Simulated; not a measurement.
# K₃CoN₆O₁₂: do the settings matter for the field gradients?

This input was run with an electronic-structure code:

```yaml
crystal:
  lattice:
    - [0.0, 5.23, 5.23]
    - [5.23, 0.0, 5.23]
    - [5.23, 5.23, 0.0]
  atoms:
    - { symbol: K, position: [0.25, 0.25, 0.25] }
    - { symbol: K, position: [0.75, 0.75, 0.75] }
    - { symbol: K, position: [0.5, 0.5, 0.5] }
    - { symbol: Co, position: [0.0, 0.0, 0.0], spin: 4.0 }
    - { symbol: "N", position: [0.814016677, 0.185983323, 0.185983323] }
    - { symbol: "N", position: [0.185983323, 0.814016677, 0.814016677] }
    - { symbol: "N", position: [0.185983323, 0.814016677, 0.185983323] }
    - { symbol: "N", position: [0.814016677, 0.185983323, 0.814016677] }
    - { symbol: "N", position: [0.185983323, 0.185983323, 0.814016677] }
    - { symbol: "N", position: [0.814016677, 0.814016677, 0.185983323] }
    - { symbol: O, position: [0.3485743487, 0.8573820969, 0.1426179031] }
    - { symbol: O, position: [0.8573820969, 0.3485743487, 0.6514256513] }
    - { symbol: O, position: [0.6514256513, 0.1426179031, 0.8573820969] }
    - { symbol: O, position: [0.1426179031, 0.6514256513, 0.3485743487] }
    - { symbol: O, position: [0.1426179031, 0.3485743487, 0.8573820969] }
    - { symbol: O, position: [0.6514256513, 0.8573820969, 0.3485743487] }
    - { symbol: O, position: [0.8573820969, 0.6514256513, 0.1426179031] }
    - { symbol: O, position: [0.3485743487, 0.1426179031, 0.6514256513] }
    - { symbol: O, position: [0.8573820969, 0.1426179031, 0.3485743487] }
    - { symbol: O, position: [0.3485743487, 0.6514256513, 0.8573820969] }
    - { symbol: O, position: [0.1426179031, 0.8573820969, 0.6514256513] }
    - { symbol: O, position: [0.6514256513, 0.3485743487, 0.1426179031] }
magnetization:
  spin_polarized: true
kpoints:
  mp_grid: { grid: [1, 1, 1] }
scf:
  occupations: { method: fermi_dirac, width: 0.02 }
hamiltonian:
  xc: pbe
  pseudopotentials: { kind: paw }
  dispersion: d4
output:
  forces: true
  stress: true
  populations: true
  efg:
    quadrupole_moments_barn: { K: 0.0603, Co: 0.42, "N": 0.02044, O: -0.02558 }
    contact_densities: true
```

```sh
dft run input.yaml --threads 1 --pin off --max-ram 3072MiB --backend cpu --events-out ev --progress --plain --runs-dir out
```

It converged. Of its output the block on the nuclei alone is shown, without the SCF iterations, energies, forces and stress (one atom of each set):

```
--- PAW observables at the nuclei: V_zz in 10²¹ V/m², potentials from the cell's mean, atoms counted from 1 ---
  atom   1  K  V_zz =    +0.000000   η = 0.0000   by run symmetry: forbidden   C_q = +0.0000 MHz
            electrostatic potential = -2063.809226 V   contact ρ = 34766.591009 e/Å³   contact ρ_s (e/Å³): all electrons +0.000000, valence -0.000000
  atom   3  K  V_zz =    -0.000000   η = 0.0000   by run symmetry: forbidden   C_q = -0.0000 MHz
            electrostatic potential = -2065.184069 V   contact ρ = 34767.105152 e/Å³   contact ρ_s (e/Å³): all electrons +0.000000, valence +0.000000
  atom   4  Co V_zz =    +0.000000   η = 0.0000   by run symmetry: forbidden   C_q = +0.0000 MHz
            electrostatic potential = -3378.281955 V   contact ρ = 114690.827330 e/Å³   contact ρ_s (e/Å³): all electrons +0.000000, valence +0.000001
  atom   5  N  V_zz =    -6.903555   η = 0.1457   by run symmetry: allowed   C_q = -3.4120 MHz
            electrostatic potential = -505.527620 V   contact ρ = 1415.965157 e/Å³   contact ρ_s (e/Å³): all electrons +0.000000, valence +0.000000
  atom  11  O  V_zz =   -20.018861   η = 0.6420   by run symmetry: allowed   C_q = +12.3821 MHz
            electrostatic potential = -617.884855 V   contact ρ = 2160.012367 e/Å³   contact ρ_s (e/Å³): all electrons +0.000000, valence +0.000000
```

Q: Can these gradients be trusted, and how do they compare with a run on standard settings?

A: They agree with the standard run. Against the standard input the change is `kpoints.mp_grid.grid`: [4, 4, 4] → [1, 1, 1]; `hamiltonian.dispersion`: not typed → d4. A site carries the number of its first atom; V_zz in 10²¹ V/m².

```tsv
site	V_zz standard	η standard	V_zz here	η here
N	-7.01	0.15	-6.90	0.15
O	-19.98	0.66	-20.0	0.64
```

The largest change of V_zz is on N, from -7.01 to -6.90. The whole tensor moves most on O, by 0.22 along its most changed direction. In per cent, |V_zz| changes by -1 on N, 0 on O (all sites that start above 0.5). Sites without a gradient aren't listed. The dispersion term itself leaves the density as it is. In the changed run the k-mesh is coarser than the standard one, yet the gradients stay close to the reference.

On the reference run: The start moments die out, and the run ends without spin.

Of two timed runs behind this (inputs of 22 atoms), the shorter took 26 s of wall time and the longer 4.8 min, on one thread of Intel Xeon Platinum 8488C (Sapphire Rapids). The hosts were shared, and the program was a development build.
